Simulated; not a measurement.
# Mn3GaC (Pm-3m): reference runs

Aim: a first look at Mn3GaC with PBE, on the cell as given and on a disturbed one.

Everything below comes from runs of the program. Logs are shortened: lines on timing, memory, paths and dates and some standing lists are left out, and cuts for length are marked.

## 1. Starting point

Symmetry: Pm-3m, No. 221, cubic system. The conventional cell has a = 3.896 Å, b = 3.896 Å, c = 3.896 Å, α = 90.00°, β = 90.00°, γ = 90.00°. Ga (site symmetry m-3m) is surrounded by 12 Mn at 2.75 Å. Around Mn (site symmetry 4/mmm) lie 2 C at 1.95 Å. Around C (site symmetry m-3m) lie 6 Mn at 1.95 Å.

## 2. Single point, PBE, collinear spin, ferromagnetic start

Contents of input.yaml:

```yaml
crystal:
  lattice:
    - [3.896, 0.0, 0.0]
    - [0.0, 3.896, 0.0]
    - [0.0, 0.0, 3.896]
  atoms:
    - { symbol: Ga, position: [0.0, 0.0, 0.0] }
    - { symbol: Mn, position: [0.5, 0.5, 0.0], spin: 4.0 }
    - { symbol: Mn, position: [0.5, 0.0, 0.5], spin: 4.0 }
    - { symbol: Mn, position: [0.0, 0.5, 0.5], spin: 4.0 }
    - { symbol: C, position: [0.5, 0.5, 0.5] }
hamiltonian:
  xc: pbe
  pseudopotentials: { kind: paw }
magnetization:
  spin_polarized: true
kpoints:
  mp_grid: { grid: [7, 7, 7] }
scf:
  occupations: { method: fermi_dirac, width: 0.05 }
output:
  forces: true
  stress: true
  eigenvalues: true
```

Potentials or basis: built-in PAW.

Run with:

```bash
$ dft run input.yaml --threads 2 --pin off --max-ram 5120MiB --backend cpu --events-out ev --progress --plain --runs-dir out
```

What it wrote:

```text
Warning: RAYON_NUM_THREADS=2 ignored (pool sized by the plan → 2); use --threads N
Engine: dft, x86_64-unknown-linux-gnu
Pseudopotentials: kind: paw
Pseudopotential: Ga, paw, valence charge 13, recommended cutoff 420 eV (normal), Ga.paw
Pseudopotential: Mn, paw, valence charge 15, recommended cutoff 420 eV (normal), Mn.paw
Pseudopotential: C, paw, valence charge 4, recommended cutoff 420 eV (normal), C.paw
Functional definition: PBE
  parameter kappa = 0.804
  parameter beta = 0.06672455060314922
  exchange = pbe_x(kappa = kappa, mu = beta*pi^2/3)
  correlation = pbe_c(beta = beta)
Crystal: 5 atoms, lattice volume = 59.137 Å³
Basis set: ecut = 420 eV, 1189 PW (Γ), exchange–correlation on 54×54×54 points (8 copies of the dense FFT grid, shifted against one another)
Bands: 45, of which v1, the nominal top of the filled ones, is band 31 counted from 1 (30 counted from 0)
Symmetry: 48 space group operations
Space group: Pm-3m (ITA 221), of the structure as read, at distance tolerance 3.9e-5 Å
Magnetic group: BNS 221.92 (UNI 1594), of the structure as read, at distance tolerance 3.9e-5 Å
k-points: 20 of 343
Non-local potential: Ga, projectors of the file, l = 0: 2, l = 1: 2, l = 2: 3, l = 3: 1
Non-local potential: Mn, projectors of the file, l = 0: 3, l = 1: 2, l = 2: 3, l = 3: 1
Non-local potential: C, projectors of the file, l = 0: 2, l = 1: 2, l = 2: 1
PAW form: soft (Blöchl's): semilocal exchange-correlation on the pseudo side does not see the compensation charge
PAW one-centre angular grid: Ga, 590 points (default); XC on 64 Gauss nodes
PAW one-centre angular grid: Mn, 590 points (default); XC on 64 Gauss nodes
PAW one-centre angular grid: C, 110 points (default); XC on 64 Gauss nodes
Initial density: superposition of atomic densities (chi_scale 0.1, normalization cell, long waves kept (reshape's long-wave potential 0.01 eV rms))
Starting moments: Σ|m| = 12 μB on 3 of 5 sites
Initial wavefunctions: pseudopotential atomic-orbital guess
Functional: x = pbe(κ = 0.804, μ = 0.2195149727645171), c = pbe(β = 0.06672455060314922)
SCF iter   1: F=—  HF=-15732.762235 eV  |F-HF|=—  |Δ(HF+E_count)|=         —  Δρ=1.85e-1 (↑1.85e-1 ↓1.26e-1)  dr2=6.66e0  dr2_m=1.23e1  M=5.528 μB ∫|m|=6.126 μB  β_m=0.30  ethr=3.10e-3  ⟨swp⟩=6.2  Hψ=6136  notcnv=0  defer=3
Mixer restart at iter 1: flushing history
preconditioner: auto → Kerker (q_TF=auto, 2.750 Å⁻¹)  [metal: Δε(μ)=0.018 eV  Ē_g=11.237 eV  σ=0.050 eV  W_gap=0.09  n_scr=18 (ndim 8)  ℏωp=29.8 eV  f_vac=0.000  D(μ)=5.81/eV (n_scr^D=80)]
spin=Collinear: Kerker preconditioning applied to the charge; magnetization (m = ρ↑ − ρ↓) channel mixes plain (no charge-response kernel on spin).
SCF iter   2: F=—  HF=-15729.223632 eV  |F-HF|=—  |Δ(HF+E_count)|=         —  Δρ=7.38e-2 (↑7.15e-2 ↓7.38e-2)  dr2=1.68e0  dr2_m=2.63e0  M=6.674 μB ∫|m|=7.367 μB  β_m=0.30  ethr=3.10e-3  ⟨swp⟩=3.0  Hψ=3025  notcnv=0  defer=161
Mixer restart at iter 2: flushing history
SCF iter   3: F=—  HF=-15729.603886 eV  |F-HF|=—  |Δ(HF+E_count)|=   3.80e-1  Δρ=6.30e-2 (↑5.10e-2 ↓6.30e-2)  dr2=8.48e-1  dr2_m=1.66e0  M=6.393 μB ∫|m|=7.144 μB  β_m=0.65  ethr=2.70e-3  ⟨swp⟩=2.0  Hψ=2169  notcnv=0  defer=161
SCF iter   4: F=—  HF=-15731.032530 eV  |F-HF|=—  |Δ(HF+E_count)|=    1.43e0  Δρ=1.56e-2 (↑1.56e-2 ↓8.36e-3)  dr2=1.25e-1  dr2_m=5.27e-2  M=5.737 μB ∫|m|=6.529 μB  β_m=0.69  ethr=1.37e-3  ⟨swp⟩=3.1  Hψ=3881  notcnv=0  defer=162
SCF iter   5: F=—  HF=-15730.937934 eV  |F-HF|=—  |Δ(HF+E_count)|=         —  Δρ=1.10e-2 (↑1.10e-2 ↓3.73e-3)  dr2=9.53e-2  dr2_m=2.39e-2  M=5.872 μB ∫|m|=6.684 μB  β_m=0.69  ethr=2.02e-4  ⟨swp⟩=3.0  Hψ=3649  notcnv=0  defer=179
Mixer restart at iter 5: flushing history
SCF iter   6: F=—  HF=-15730.920428 eV  |F-HF|=—  |Δ(HF+E_count)|=   1.75e-2  Δρ=1.08e-2 (↑1.08e-2 ↓3.25e-3)  dr2=3.10e-2  dr2_m=2.17e-2  M=5.626 μB ∫|m|=6.406 μB  β_m=0.54  ethr=1.54e-4  ⟨swp⟩=2.9  Hψ=2928  notcnv=0  defer=179
SCF iter   7: F=—  HF=-15730.916964 eV  |F-HF|=—  |Δ(HF+E_count)|=   3.46e-3  Δρ=1.98e-3 (↑1.98e-3 ↓1.37e-3)  dr2=7.65e-3  dr2_m=2.30e-4  M=5.730 μB ∫|m|=6.520 μB  β_m=0.77  ethr=5.00e-5  ⟨swp⟩=2.3  Hψ=2986  notcnv=0  defer=175
SCF iter   8: F=—  HF=-15730.921237 eV  |F-HF|=—  |Δ(HF+E_count)|=   4.27e-3  Δρ=2.11e-3 (↑2.11e-3 ↓8.46e-4)  dr2=1.07e-3  dr2_m=1.09e-3  M=5.686 μB ∫|m|=6.471 μB  β_m=0.81  ethr=1.23e-5  ⟨swp⟩=2.2  Hψ=2847  notcnv=0  defer=175
SCF iter   9: F=—  HF=-15730.921245 eV  |F-HF|=—  |Δ(HF+E_count)|=   8.78e-6  Δρ=1.18e-3 (↑1.18e-3 ↓5.00e-4)  dr2=2.74e-4  dr2_m=3.60e-4  M=5.682 μB ∫|m|=6.466 μB  β_m=0.87  ethr=1.73e-6  ⟨swp⟩=2.0  Hψ=2255  notcnv=0  defer=175
SCF iter  10: F=—  HF=-15730.921168 eV  |F-HF|=—  |Δ(HF+E_count)|=   7.71e-5  Δρ=3.68e-4 (↑3.68e-4 ↓2.48e-4)  dr2=2.98e-5  dr2_m=4.14e-5  M=5.686 μB ∫|m|=6.470 μB  β_m=0.75  ethr=4.42e-7  ⟨swp⟩=2.0  Hψ=2550  notcnv=0  defer=175
SCF iter  11: F=—  HF=-15730.921104 eV  |F-HF|=—  |Δ(HF+E_count)|=   6.37e-5  Δρ=1.31e-4 (↑1.18e-4 ↓1.31e-4)  dr2=1.96e-6  dr2_m=7.84e-6  M=5.687 μB ∫|m|=6.471 μB  β_m=0.77  ethr=4.81e-8  ⟨swp⟩=2.1  Hψ=2587  notcnv=0  defer=175
SCF iter  12: F=—  HF=-15730.921106 eV  |F-HF|=—  |Δ(HF+E_count)|=   1.42e-6  Δρ=1.85e-4 (↑1.85e-4 ↓1.11e-4)  dr2=2.96e-6  dr2_m=1.16e-5  M=5.682 μB ∫|m|=6.465 μB  β_m=0.77  ethr=3.17e-9  ⟨swp⟩=2.1  Hψ=2553  notcnv=0  defer=175
SCF iter  13: F=—  HF=-15730.921105 eV  |F-HF|=—  |Δ(HF+E_count)|=   9.65e-7  Δρ=4.79e-5 (↑4.79e-5 ↓3.96e-5)  dr2=5.49e-8  dr2_m=1.02e-6  M=5.681 μB ∫|m|=6.464 μB  β_m=0.89  ethr=3.17e-9  ⟨swp⟩=2.0  Hψ=2484  notcnv=0  defer=175
SCF iter  14: F=—  HF=-15730.921105 eV  |F-HF|=—  |Δ(HF+E_count)|=   4.81e-8  Δρ=1.27e-5 (↑8.98e-6 ↓1.27e-5)  dr2=2.13e-8  dr2_m=5.98e-8  M=5.680 μB ∫|m|=6.462 μB  β_m=0.94  ethr=8.85e-11  ⟨swp⟩=2.4  Hψ=3092  notcnv=0  defer=175
SCF iter  15: F=-15730.921105 eV  HF=-15730.921105 eV  |F-HF|=7.12e-8  |Δ(HF+E_count)|=   3.47e-8  Δρ=9.68e-6 (↑9.68e-6 ↓4.04e-6)  dr2=8.58e-8  dr2_m=8.57e-9  M=5.678 μB ∫|m|=6.461 μB  ethr=3.44e-11  ⟨swp⟩=8.2  Hψ=7528  notcnv=0
SCF 1 converged in 15 iterations: F = -15730.921105 eV  dr2 = 8.58e-8
Initial density: read from a saved state, or passed on in memory by an earlier SCF of this step, an earlier step, the calling program or the single point that the run made first
Starting moments: Σ|m| = 12 μB on 3 of 5 sites; this step starts from the density that it was given
Initial wavefunctions: those read from a saved state, or passed on in memory by an earlier step or the calling program
iter 1 solved again at ethr=1.38e-10 eV; its pass at ethr=1.61e-6 eV (dr2=8.58e-8 eV) is discarded
SCF iter   1: F=—  HF=-15730.921105 eV  |F-HF|=—  |Δ(HF+E_count)|=         —  Δρ=9.68e-6 (↑9.68e-6 ↓4.04e-6)  dr2=8.58e-8  dr2_m=8.58e-9  M=5.678 μB ∫|m|=6.461 μB  ethr=1.38e-10  ⟨swp⟩=1.0  Hψ=7744  notcnv=0
preconditioner: auto → Kerker (q_TF=auto, 2.750 Å⁻¹)  [metal: Δε(μ)=0.013 eV  Ē_g=11.327 eV  σ=0.050 eV  W_gap=0.06  n_scr=18 (ndim 8)  ℏωp=29.8 eV  f_vac=0.000  D(μ)=6.12/eV (n_scr^D=80)]
spin=Collinear: Kerker preconditioning applied to the charge; magnetization (m = ρ↑ − ρ↓) channel mixes plain (no charge-response kernel on spin).
SCF iter   2: F=—  HF=-15730.961341 eV  |F-HF|=—  |Δ(HF+E_count)|=   4.02e-2  Δρ=1.59e-2 (↑1.59e-2 ↓6.20e-3)  dr2=2.37e-1  dr2_m=1.51e-2  M=4.887 μB ∫|m|=5.567 μB  ethr=1.61e-6  ⟨swp⟩=1.9  Hψ=8057  notcnv=0
SCF iter   3: F=—  HF=-15730.920195 eV  |F-HF|=—  |Δ(HF+E_count)|=   4.11e-2  Δρ=7.96e-4 (↑7.96e-4 ↓5.02e-4)  dr2=1.01e-3  dr2_m=7.91e-5  M=4.817 μB ∫|m|=5.503 μB  ethr=1.61e-6  ⟨swp⟩=1.3  Hψ=5490  notcnv=0
SCF iter   4: F=—  HF=-15730.920050 eV  |F-HF|=—  |Δ(HF+E_count)|=   1.45e-4  Δρ=6.79e-5 (↑3.53e-5 ↓6.79e-5)  dr2=4.33e-6  dr2_m=2.79e-7  M=4.858 μB ∫|m|=5.546 μB  ethr=1.61e-6  ⟨swp⟩=1.0  Hψ=3784  notcnv=0
an SCF along what the orbitals of the run's state read of its open shells (or to have them read: on a GPU, or by another smearing), with the run's symmetry operations kept, reached no lower state that the run goes on to. This is no proof of a minimum
SCF converged after 15 iterations
Magnetization: 5.6783 μB (33.8392 up, 28.1608 down)
Absolute magnetization: 6.4506 μB (∫|ρ↑−ρ↓|, with the PAW one-centre terms)
Spin contamination: 0.1187 ħ² per cell (⟨S²⟩ above its minimum at these occupations)
Per-site moments (μB) at R_I (Å): [(-0.12049126176538122, 1.1363913080449004), (1.7461582591445457, 0.80355), (1.7461582591445466, 0.80355), (1.7461582591445477, 0.80355), (-0.16022560337478509, 0.80355)]
Free energy (F): -15730.921105 eV
Harris-Foulkes:  -15730.921105 eV  (|F-HF|=7.12e-8)
Internal energy: -15730.871716 eV  (E = F + TS)
E sigma→0 (E₀):  -15730.896410 eV
Entropy (-TS):   -0.049389 eV (-9.878 meV/atom)
Fermi energy:    15.512240 eV
--- Per-component energies (eV) ---
  E_band       = -623.802284
  E_kinetic    = 1124.618600
  E_local      = -7232.192813  (includes V_loc(G=0)·N_el)
  E_nonlocal   = 1174.819068
  E_hartree    = 3090.092085
  E_xc         = -459.972063
  E_vxc        = -556.705470  (∫ρ·V_xc dr)
  E_paw        = -5988.234151  (= ΣΔE_a)
  E_vpaw       = -1314.505515  (= ΣTr[D̂ρ^β])
  E_aug_tail   = -0.000079  (compensation charges beyond the density's cutoff)
  E_ewald      = -7440.002362
  E_smearing   = -0.049389  (= −TS)
  E_closure    = 0.000000  (closes the sum)
  Σ components = -15730.921105   (vs F -15730.921105, Δ=0.00e0)
--- Forces (eV/Å), atoms counted from 1 ---
  atom   1  Ga    -0.00000000    -0.00000000    -0.00000000
  atom   2  Mn     0.00000000    -0.00000000    -0.00000000
  atom   3  Mn    -0.00000000    -0.00000000    -0.00000000
  atom   4  Mn     0.00000000     0.00000000     0.00000000
  atom   5  C      0.00000000     0.00000000     0.00000000
  max |Σ_I F_I| component: 1.07e-28 eV/Å
--- Stress (GPa, compression-positive) ---
       -8.305025       0.000000       0.000000
       -0.000000      -8.305025       0.000000
        0.000000       0.000000      -8.305025
  P = ⅓ Tr σ = -8.3050 GPa (-83.050 kbar)
--- Band table (eV; the first three rows and the last of 40) ---
  k-point 0 ↑: bands = ["-64.7128", "-64.6697", "-64.6697", "-33.5501", "-33.5501", "-33.5501", "-33.4372", "-33.4372", "-33.4372", "-33.3618", "-33.3618", "-33.3618", "0.7719", "0.7719", "0.7871", "0.7871", "0.7871", "2.2121", "7.1201", "12.1487", "12.1487", "12.1487", "12.3511", "12.3511", "12.3868", "12.3868", "12.3868", "14.2105", "14.2105", "14.2105", "14.5214", "14.5214", "15.4474", "15.6560", "15.6560", "15.6560", "18.1690", "18.3098", "18.3098", "18.3098", "21.7068", "21.7068", "24.9881", "26.9262", "26.9263"]
  k-point 1 ↑: bands = ["-64.7109", "-64.6715", "-64.6696", "-33.5448", "-33.5448", "-33.5413", "-33.4386", "-33.4386", "-33.4376", "-33.3714", "-33.3657", "-33.3657", "0.7739", "0.7795", "0.7876", "0.7876", "0.7877", "2.3544", "7.2195", "11.4955", "11.9230", "11.9230", "12.1918", "12.4460", "12.4542", "12.4542", "12.4856", "14.1541", "14.2455", "14.2455", "14.4536", "14.5228", "15.3517", "15.6562", "15.7760", "15.7760", "17.6877", "18.5474", "18.5474", "18.8684", "21.7419", "22.4678", "25.4947", "26.0928", "26.1385"]
  k-point 2 ↑: bands = ["-64.7058", "-64.6767", "-64.6696", "-33.5313", "-33.5313", "-33.5164", "-33.4434", "-33.4434", "-33.4384", "-33.3980", "-33.3745", "-33.3745", "0.7783", "0.7888", "0.7888", "0.7891", "0.7964", "2.7195", "7.3950", "10.4771", "11.6211", "11.6211", "11.9391", "12.2988", "12.4215", "12.4215", "12.8448", "14.0173", "14.0633", "14.2854", "14.2854", "14.5170", "15.0880", "15.6568", "16.1111", "16.1111", "17.7420", "19.0847", "19.0847", "19.0850", "21.8560", "24.0869", "24.7143", "24.9009", "24.9009"]
  k-point 19 ↓: bands = ["-62.5080", "-62.5057", "-62.5057", "-31.8739", "-31.5876", "-31.5876", "-31.2200", "-31.2188", "-31.2188", "-31.0607", "-31.0607", "-31.0596", "0.7438", "0.7445", "0.7445", "0.8021", "0.8021", "4.6738", "9.0656", "9.2703", "9.2703", "9.3929", "13.1402", "13.2444", "13.2444", "15.1283", "15.1283", "15.2192", "15.2566", "15.2566", "15.3641", "16.8963", "16.8963", "17.4010", "17.4268", "17.4268", "18.4842", "19.3927", "19.3927", "19.5500", "25.2708", "25.8321", "25.8321", "27.9763", "29.7372"]
```

Wall time 24 s (2 threads of Intel Xeon at 2.70GHz, shared host); peak memory 0.65 GiB.

What came out:

- Free energy: -15730.9211 eV
- Pressure: -8.3 GPa
- Band gap on the k mesh: none (metal or under the smearing width)
- Net moment: 5.68 μB per cell
- Absolute moment: 6.45 μB per cell
- Site moments: Ga -0.12; Mn +1.75; C -0.16 μB

## 3. Single point, PBE, collinear spin, ferromagnetic start (atoms moved at random, drawn with an rms of 0.05 Å)

Contents of input.yaml:

```yaml
crystal:
  lattice:
    - [3.896, 0.0, 0.0]
    - [0.0, 3.896, 0.0]
    - [0.0, 0.0, 3.896]
  atoms:
    - { symbol: Ga, position: [0.005082, 0.003447, -0.004807] }
    - { symbol: Mn, position: [0.514591, 0.496964, -0.003386], spin: 4.0 }
    - { symbol: Mn, position: [0.48795, -0.006589, 0.513016], spin: 4.0 }
    - { symbol: Mn, position: [-0.012767, 0.505255, 0.492818], spin: 4.0 }
    - { symbol: C, position: [0.492383, 0.507239, 0.500746] }
hamiltonian:
  xc: pbe
  pseudopotentials: { kind: paw }
magnetization:
  spin_polarized: true
kpoints:
  mp_grid: { grid: [7, 7, 7] }
scf:
  occupations: { method: fermi_dirac, width: 0.05 }
output:
  forces: true
  stress: true
  eigenvalues: true
```

Potentials or basis: built-in PAW.

Run with:

```bash
$ dft run input.yaml --threads 2 --pin off --max-ram 5120MiB --backend cpu --events-out ev --progress --plain --runs-dir out
```

What it wrote:

```text
Warning: RAYON_NUM_THREADS=2 ignored (pool sized by the plan → 2); use --threads N
[... 126 lines left out ...]
  k-point 1 ↑: bands = ["-64.6392", "-64.6012", "-64.5932", "-33.4812", "-33.4745", "-33.4708", "-33.3639", "-33.3532", "-33.3488", "-33.3019", "-33.2941", "-33.2932", "0.7654", "0.7710", "0.7792", "0.7796", "0.7802", "2.3389", "7.2201", "11.4368", "11.9025", "11.9562", "12.2747", "12.4262", "12.4790", "12.5638", "12.6756", "14.1350", "14.2599", "14.3247", "14.5104", "14.5552", "15.4844", "15.7414", "15.8295", "15.8570", "17.7314", "18.5261", "18.5809", "18.9358", "21.7857", "22.5003", "25.4371", "26.1496", "26.2056"]
  k-point 2 ↑: bands = ["-64.6335", "-64.6067", "-64.5933", "-33.4696", "-33.4606", "-33.4457", "-33.3734", "-33.3600", "-33.3471", "-33.3254", "-33.3024", "-33.3001", "0.7698", "0.7803", "0.7808", "0.7815", "0.7879", "2.7003", "7.3926", "10.4691", "11.6041", "11.6150", "12.0128", "12.3860", "12.4621", "12.4976", "12.9613", "13.9911", "14.1432", "14.3196", "14.3751", "14.5505", "15.2193", "15.7453", "16.1294", "16.1865", "17.7749", "18.9884", "19.0878", "19.2260", "21.9078", "24.0955", "24.7642", "24.9385", "24.9544"]
  k-point 171 ↓: bands = ["-62.8186", "-62.8046", "-62.7871", "-32.0658", "-31.9781", "-31.9397", "-31.4618", "-31.4474", "-31.4260", "-31.3928", "-31.3861", "-31.3724", "0.7561", "0.7577", "0.7610", "0.7635", "0.7845", "3.3013", "7.6597", "10.3778", "10.9368", "11.1291", "12.0421", "13.3199", "13.4352", "13.9645", "14.5637", "15.3064", "15.4046", "15.7510", "16.1031", "16.3595", "16.4980", "16.9000", "17.3415", "18.1273", "18.4071", "19.2716", "20.5802", "21.4416", "23.1266", "23.5608", "24.2239", "24.7002", "26.9498"]
```

Wall time 8.7 min (2 threads of Intel Xeon at 2.70GHz, shared host); peak memory 2.6 GiB.

What came out:

```yaml
Free_energy: -15730.8485 eV
Pressure: -11.1 GPa
Largest_force: 1.027 eV/Å
Band_gap_on_the_k_mesh: none (metal or under the smearing width)
Net_moment: 4.71 μB per cell
Absolute_moment: 5.36 μB per cell
Site_moments: Ga -0.09; Mn +1.46, +1.42, +1.44; C -0.13 μB
```

Forces on the atoms (eV/Å):
```
Ga  -0.132 -0.022  0.122
Mn  -0.454  0.023  0.360
Mn   0.204  0.939 -0.361
Mn   0.620 -0.181  0.137
C   -0.238 -0.760 -0.258
```

Caveat: the magnetic or orbital state may not be the lowest.
